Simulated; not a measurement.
Density of states of Rb₂PdC₂ (P-3m1, a = 5.385 Å, b = 5.385 Å, c = 5.269 Å, α = 90.00°, β = 90.00°, γ = 120.00°), in states per eV and primitive cell, averaged over bins of 0.5 eV. Computed with DFT r2SCAN, scalar-relativistic, plane waves, PAW.

Cutoff 500 eV; k points 6×6×6 on the computed 5-atom cell (Γ-centred); Gaussian smearing, width 0.02 eV; no spin polarisation.

The cell is relaxed at this level. The states (both spins) are summed by tetrahedra on a 9×9×9 mesh at the self-consistent density. Energies are bin centres; the table starts no lower than −8 eV and ends at 6 eV, or lower where the solved bands end.

The gap is 1.73 eV at this level, with the zero inside it.

| E − E_F (eV) | total | Pd 4d | C 2p | Rb 5s | C 2s |
| --- | --- | --- | --- | --- | --- |
| -7.80 | 1.65 | 0.42 | 0.65 | 0.03 | 0.50 |
| -7.30 | 0.81 | 0.20 | 0.35 | 0.01 | 0.23 |
| -6.80 | 0.69 | 0.17 | 0.32 | 0.01 | 0.18 |
| -6.30 | 0.67 | 0.22 | 0.34 | 0.01 | 0.09 |
| -5.80 | 0.31 | 0.01 | 0.15 | 0.00 | 0.14 |
| -5.30 | 0.60 | 0.06 | 0.30 | 0.01 | 0.22 |
| -4.80 | 0.53 | 0.07 | 0.29 | 0.01 | 0.14 |
| -4.30 | 4.10 | 1.32 | 2.44 | 0.05 | 0.19 |
| -3.80 | 3.71 | 0.95 | 2.52 | 0.10 | 0.06 |
| -3.30 | 2.17 | 0.22 | 1.63 | 0.07 | 0.18 |
| -2.80 | 2.00 | 1.16 | 0.63 | 0.05 | 0.11 |
| -2.30 | 7.76 | 7.05 | 0.46 | 0.17 | 0.00 |
| -1.80 | 6.07 | 4.20 | 0.91 | 0.59 | 0.06 |
| -1.30 | 3.36 | 1.81 | 0.99 | 0.23 | 0.07 |
| -0.80 | 1.40 | 0.84 | 0.52 | 0.01 | 0.00 |
| -0.30 | 0.00 | 0.00 | 0.00 | 0.00 | 0.00 |
| 0.20 | 0.00 | 0.00 | 0.00 | 0.00 | 0.00 |
| 0.70 | 0.00 | 0.00 | 0.00 | 0.00 | 0.00 |
| 1.20 | 0.99 | 0.03 | 0.33 | 0.33 | 0.01 |
| 1.70 | 2.69 | 0.09 | 0.64 | 1.01 | 0.05 |
| 2.20 | 2.19 | 0.07 | 0.61 | 0.48 | 0.04 |
| 2.70 | 2.03 | 0.07 | 0.32 | 0.42 | 0.04 |
| 3.20 | 1.71 | 0.04 | 0.28 | 0.42 | 0.07 |
| 3.70 | 2.26 | 0.03 | 0.29 | 0.45 | 0.04 |
| 4.20 | 2.83 | 0.11 | 0.35 | 0.76 | 0.15 |
| 4.70 | 4.50 | 0.14 | 0.51 | 0.45 | 0.20 |
| 5.20 | 5.90 | 0.10 | 1.32 | 0.36 | 0.03 |
| 5.70 | 5.01 | 0.06 | 0.81 | 0.14 | 0.02 |

The columns after the total are the main Löwdin projections on the occupied valence shells of the potentials; 4 others are left out. The rest of the total lies in those, in shells that are empty in the free atom, which aren't projected, and between the atoms.

Cost: 1 run of about 3.8 core-minutes, on Intel Xeon Processor @ 2.50GHz (Skylake/Cascade Lake) (shared hosts).